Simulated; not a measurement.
## CaSi2: pressure against volume

CaSi2, P-3m1, a = 3.894 Å, c = 4.929 Å. The structure is a COD entry; whether it is the stable form wasn't checked. The program: PBE, PAW, 420 eV, Γ-centred 12×12×10 mesh on 3 atoms, Gaussian smearing 0.10 eV; no spin polarisation. Shape and atoms are relaxed at each volume; pressure is positive in compression.

| V (Å³/atom) | P (GPa) |
| --- | --- |
| 18.986 | 8.64 |
| 19.633 | 6.07 |
| 20.280 | 3.77 |
| 20.927 | 1.76 |
| 21.575 | 0.00 |
| 22.222 | ? |
| 22.869 | -2.88 |
| 23.732 | -4.45 |

Problem. Take V0 = 21.575 Å³/atom, fit the third-order Birch–Murnaghan form to the other rows, and predict the missing pressure.

Solution. With the Eulerian strain f = ½[(V0/V)^(2/3) − 1] and y = P/[3f(1 + 2f)^(5/2)], the form is the line y = B0 + 1.5 B0 (B0′ − 4) f. Rows (f, y): 0.04448, 52.3; 0.03245, 53.3; 0.02107, 53.8; 0.01027, 54.3; -0.01904, 55.6; -0.03078, 56.5. Means f = 0.009742, y = 54.300; Σ(Δf)² = 0.004321, ΣΔfΔy = -0.2244; the slope is their ratio. y = 54.81 − 51.93 f GPa, so B0 = 54.8 GPa and B0′ = 4 + 2 × (-51.93)/(3 × 54.81) = 3.37. At V = 22.222, f = -0.00975, y = 55.32 and P = -1.54 GPa. The run gave -1.52 GPa, so the fit is 0.02 GPa too low, within twice the rms miss on the fitted rows (0.02 GPa).

Wall times with 3 atoms in the input, where recorded: PBE fixed-volume relaxation (7 runs), 20 to 27 s each on one thread of Intel Xeon Platinum 8559C (Emerald Rapids); PBE cell relaxation, 39 s on one thread of Arm Neoverse V1. This isn't a like-for-like benchmark. The hosts were shared, and the program was a development build.
